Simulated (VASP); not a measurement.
# Compounds in the wurtzite structure: relaxed cell and band gap

LDA, VASP 6.6.1. ENCUT (eV): 600. Cutoff, mesh and other numerical settings are chosen for each system.

| System | k mesh | Volume (Å³/atom) | Gap, path and mesh (eV) |
|---|---|---|---|
| GaN | 7 × 7 × 4 | 11.11 | 2.11 |
| ZnO | 7 × 7 × 4 | 11.41 | 0.80 |
| ZnS | 6 × 6 × 4 | 18.64 | 2.21 |
| CdS | 6 × 6 × 3 | 24.04 | 1.04 |
| CdSe | 6 × 6 × 3 | 27.32 | 0.48 |

Limits: Spin-orbit coupling is left out, which matters most with heavy elements.

## Input for CdSe

INCAR.step1:
```
ALGO     = Normal         # electronic algorithm
EDIFF    = 1E-7           # SCF threshold, eV
EDIFFG   = -0.005         # ionic threshold
ENCUT    = 600            # plane-wave cutoff, eV
GGA      = CA             # functional
GGA_COMPAT= F            
IBRION   = 2              # ionic algorithm
ISIF     = 3              # what is computed and relaxed
ISMEAR   = 0              # smearing method
KPAR     = 2            
LASPH    = T              # aspherical terms in the spheres
LCHARG   = F              # write CHGCAR
LREAL    = F              # projectors in reciprocal space
LWAVE    = F              # write WAVECAR
NELM     = 150            # most SCF steps
NSW      = 60             # ionic steps
PREC     = Accurate       # precision mode
SIGMA    = 0.02           # smearing width, eV
```

INCAR.step2, as INCAR.step1 but for:
```
- NSW = 60
+ NSW = 40
```

INCAR.step3, as INCAR.step2 but for:
```
- EDIFFG = -0.005
- IBRION = 2
- ISIF = 3
- NSW = 40
+ ISIF = 2
+ NBANDS = 26
```

KPOINTS:
```
k-points
0
Gamma
  6 6 3
```

KPOINTS_OPT:
```
path GMKGALHA,LM,KH
8
line-mode
reciprocal
 0.0000000000  0.0000000000  0.0000000000  G
 0.5000000000  0.0000000000  0.0000000000  M

 0.5000000000  0.0000000000  0.0000000000  M
 0.3333333333  0.3333333333  0.0000000000  K

 0.3333333333  0.3333333333  0.0000000000  K
 0.0000000000  0.0000000000  0.0000000000  G

 0.0000000000  0.0000000000  0.0000000000  G
[... 7 lines left out ...]

 0.3333333333  0.3333333333  0.5000000000  H
 0.0000000000  0.0000000000  0.5000000000  A

 0.5000000000  0.0000000000  0.5000000000  L
 0.5000000000  0.0000000000  0.0000000000  M

 0.3333333333  0.3333333333  0.0000000000  K
 0.3333333333  0.3333333333  0.5000000000  H
```

POSCAR.step1:
```
CdSe
1.0
    4.3000000000      0.0000000000      0.0000000000
   -2.1500000000      3.7239092363      0.0000000000
    0.0000000000      0.0000000000      7.0200000000
Cd Se
2 2
Direct
    0.6666666667      0.3333333333      0.5000000000
    0.3333333333      0.6666666667      0.0000000000
    0.6666666667      0.3333333333      0.8850000000
    0.3333333333      0.6666666667      0.3850000000
```

Commands (each step's output is kept before the next begins):
```
cat potpaw_LDA.64/Cd/POTCAR potpaw_LDA.64/Se/POTCAR > POTCAR
cp INCAR.step1 INCAR
cp POSCAR.step1 POSCAR
mpirun -np 2 vasp_std > vasp.out
cp CONTCAR POSCAR
rm WAVECAR CHG
cp INCAR.step2 INCAR
mpirun -np 2 vasp_std > vasp.out
cp CONTCAR POSCAR
rm WAVECAR CHG
cp INCAR.step3 INCAR
mpirun -np 2 vasp_std > vasp.out
```

Timing: 5 timed runs behind this (inputs of 4 atoms) took 62 s to 3.6 min of wall time each (median 2.7 min), on 2 MPI ranks of various AMD EPYC and Intel Xeon processors. The hosts were shared with other jobs.
